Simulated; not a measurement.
# NiO: the effect of functional

Crystal: NiO.

```
CELL_PARAMETERS angstrom
0.00000 2.05771 2.05771
2.05771 0.00000 2.05771
2.05771 2.05771 0.00000
ATOMIC_POSITIONS crystal
Ni 0.00000 0.00000 0.00000
O 0.50000 0.50000 0.50000
```

The cell isn't the ideal one: volume scaled by 0.96.

Alike in all runs:

| Property | Result |
| --- | --- |
| Program | unnamed code |
| Task | single point |
| Potentials or basis | all-electron LAPW, scalar-relativistic |
| Cutoff | 390 eV (chosen from the basis error) |
| Basis error allowed | 0.001 eV/atom |
| k mesh | 11 × 11 × 11 |
| Occupations | fermi-dirac, width 0.05 eV |
| Spin | collinear spin, ferromagnetic start |
| Starting moments | [1.0, 0.0] μB |

| functional | gap on the mesh (eV) | pressure (GPa) | moment (μB) |
| --- | --- | --- | --- |
| LDA | none | -12.2 | 0.31 |
| PBEsol | none | 0.6 | 1.31 |
| r2SCAN | ? | ? | ? |

What does the run with functional r2SCAN give?

gap on the mesh 0.78 eV; pressure 12.7 GPa; moment 2.00 μB.

Caveats: semilocal functionals often make such compounds metallic where correlation or magnetic order opens a gap, which also shifts bond lengths (some runs); a cell with one magnetic atom can't hold antiferromagnetic order, which such compounds often take (some runs); an odd mesh through Γ misses points on the zone boundary, where band edges often lie (some runs).

A gap of «none» marks a metal or a gap under the smearing width.

Wall-clock times with 2 atoms in the input: PBEsol single point, 16 s; LDA single point, 20 s; r2SCAN single point, 32 s. They ran on 2 threads of Arm Neoverse V1. Launch command: `dft run input.yaml --threads 2 --pin off --max-ram 6144MiB --backend cpu --events-out ev --progress --plain --runs-dir out`. The times give a sense of scale, and aren't a controlled comparison. The hosts were shared, and the program was a development build.
